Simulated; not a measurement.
**Run times of several calculations on BP with a P vacancy**

BP with a P vacancy, cell charge +3. Cell: 53 atoms, space group F-43m, a = 9.627 Å, b = 9.627 Å, c = 9.627 Å, α = 60.00°, β = 60.00°, γ = 60.00°.

All runs are DFT with the program on 1 thread of Arm Neoverse N1 (aarch64; 8 cores open to the job, memory cap 3.0 GiB, no GPU), a shared host.

Task: Rank the runs by wall time, shortest first.
A. single point at relaxed positions, r2SCAN, 500 eV, 3×3×3 k-points, smearing 0.01 eV
B. relaxation of the ions, PBE, 420 eV, 3×3×3 k-points, smearing 0.01 eV
C. single point, PBE, 420 eV, 3×3×3 k-points, smearing 0.01 eV

Result: C (2.5 min, 1.1 GiB), A (4.2 min, 2.2 GiB), B (8 min, 1.2 GiB).
